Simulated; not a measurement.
**CrPdO2 (R-3m): the held moment from field and pressure**

The geometry is a structure from the Materials Project, held fixed and not relaxed.

Settings: PBE, 10×10×10 k mesh, Fermi–Dirac smearing of 0.05 eV. PAW means the program on its default frozen-core files. Site moments are integrated in spheres about the atoms.

The input and its command:

```yaml
crystal:
  lattice:
    - [1.4720562901, 0.8498920953, 6.0193976397]
    - [-1.4720562901, 0.8498920953, 6.0193976397]
    - [0.0, -1.6997841907, 6.0193976397]
  atoms:
    - { symbol: Cr, position: [0.5, 0.5, 0.5], spin: 3.0 }
    - { symbol: Pd, position: [0.0, 0.0, 0.0] }
    - { symbol: O, position: [0.88867409, 0.88867409, 0.88867409] }
    - { symbol: O, position: [0.11132591, 0.11132591, 0.11132591] }
magnetization:
  spin_polarized: true
kpoints:
  mp_grid: { grid: [10, 10, 10] }
scf:
  occupations: { method: fermi_dirac, width: 0.05 }
  lower_state_search: "off"
hamiltonian:
  xc: pbe
  pseudopotentials: { kind: paw }
output:
  forces: true
  stress: true
  eigenvalues: true
  populations: true
  dos: { projected: true, de: 0.1, e_range: [-8, 5] }
  write_density: true
  write_potential: true
  elf: true
  volumetric_format: npy
```

Command: `dft run input.yaml --threads 2 --pin off --max-ram 6144MiB --backend cpu --events-out ev --progress --plain --runs-dir out`

The free run ends with 2.81 μB per cell. Further runs hold the cell's moment M by two Fermi levels; B is half their difference over μB, positive where the field raises M. Some of them:

| M (μB/cell) | B (T) | ΔF over the free run (meV/cell) | pressure (GPa) |
| --- | --- | --- | --- |
| 0.93 | -7128 | 812.9 | -0.9 |
| 3.09 | 2760 | 23.6 | 4.0 |
| 3.51 | 10841 | 196.6 | 5.6 |

Task: Another run of the series gave B (T) = -3132, ΔF over the free run (meV/cell) = 27.9, pressure (GPa) = 3.5. Which moment was held?
A. 4.21
B. 2.53
C. 1.88

Result: B. M (μB/cell) = 2.53.

Task: Another run of the series gave B (T) = -11812, ΔF over the free run (meV/cell) = 255.2, pressure (GPa) = 3.3. Which moment was held?
A. 4.21
B. 2.53
C. 1.88

Result: C. M (μB/cell) = 1.88.

The whole series:

| M (μB/cell) | B (T) | ΔF over the free run (meV/cell) | pressure (GPa) |
| --- | --- | --- | --- |
| 0.93 | -7128 | 812.9 | -0.9 |
| 1.88 | -11812 | 255.2 | 3.3 |
| 2.53 | -3132 | 27.9 | 3.5 |
| 3.09 | 2760 | 23.6 | 4.0 |
| 3.51 | 10841 | 196.6 | 5.6 |
| 4.21 | 28140 | 889.1 | 10.2 |

The runs typed with the search for lower states off end where their start leads. None of this fixes the real material's magnetic order: only patterns that fit the cell were computed, at zero temperature, with a functional that can overstate moments.

Timing: 7 timed runs behind this (inputs of 4 atoms) took 8.1 to 14 s of wall time each (median 12 s), on 2 threads of Arm Neoverse V2. The hosts were shared, and the program was a development build.
